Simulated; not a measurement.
Epitaxial strain in TiRu: moduli and critical thickness

These are results of DFT r2SCAN, scalar-relativistic, plane waves, PAW, not measurements. Settings: 500 eV cutoff, 14×14×14 k-mesh, Gaussian smearing of 0.10 eV, no spin polarisation.

Starting point, cell and atoms relaxed:

```
Ti Ru
1.0
     3.06614    0.00000    0.00000
     0.00000    3.06614    0.00000
     0.00000    0.00000    3.06614
Ti Ru
1 1
Direct
  0.50000 0.50000 0.50000
  0.00000 0.00000 0.00000
```

The a-b plane is strained alike in both directions, as on a substrate, while c and the atoms relax within the symmetry that the strain leaves. Stress is positive in compression; energies are free energies at the smearing used, per atom. In a metal the modulus and the response of c depend on the k mesh and the smearing, and in simple metals such as Al they can be off by tens of per cent.

```tsv
strain (%)	c (Å)	σ in plane (GPa)	ΔE (meV/atom)
-3.0	3.1199	16.86	43.94
-2.0	3.1001	10.98	19.19
-1.0	3.0825	5.30	4.69
+0.0	3.0661	0.00	0.00
+1.0	3.0505	-4.86	4.45
+2.0	3.0359	-9.37	17.38
+3.0	3.0228	-13.62	38.35
```

Get the biaxial modulus twice, from the stresses and from the energies of the innermost pair.

From stress: M = −Δσ/Δε = (5.30 − (-4.86)) / 0.020 = 508 GPa. Two in-plane directions each store σε/2, so the energy density is Mε²: M = (mean ΔE)/(V ε²) = 4.57 meV / (14.413 Å³ × 0.010²) × 0.16022 GPa Å³/meV = 508 GPa. The two agree.

How well does Mε², with M from the stresses, predict the outermost points?

41.1 meV predicted against 43.9 computed at -3.0 %; 41.1 meV predicted against 38.4 computed at +3.0 %. Compression costs more than stretching, the usual sign of bonds that stiffen as they shorten.

How does c respond, and up to what thickness can a film with 1 % or 2 % misfit stay coherent on a thick substrate?

c answers with ε_c = −0.52 ε. In an isotropic solid that ratio is 2ν/(1 − ν), so ν = r/(2 + r) = 0.21. A film of thickness h stores Mε²h per area, 50.8 mJ/m² per nm at 1 %. The Matthews–Blakeslee balance for pure edge misfit dislocations, h = b/(8πf(1 + ν)) × (ln(h/b) + 1), with b taken as the in-plane vector a = 3.07 Å, solved by iteration, gives 3.5 nm at f = 1 % and 1.2 nm at 2 %. This is an isotropic estimate in which the moduli cancel; the real Burgers vector, glide system, anisotropy and slow kinetics can shift it by a factor of a few, mostly upward.

Wall time of the runs with 2 atoms in the input, where recorded: r2SCAN single point, 9.9 s; r2SCAN cell relaxation (6 runs), 72 to 84 s each. They ran on one thread (processor not recorded). This isn't a like-for-like benchmark. The program was a development build.
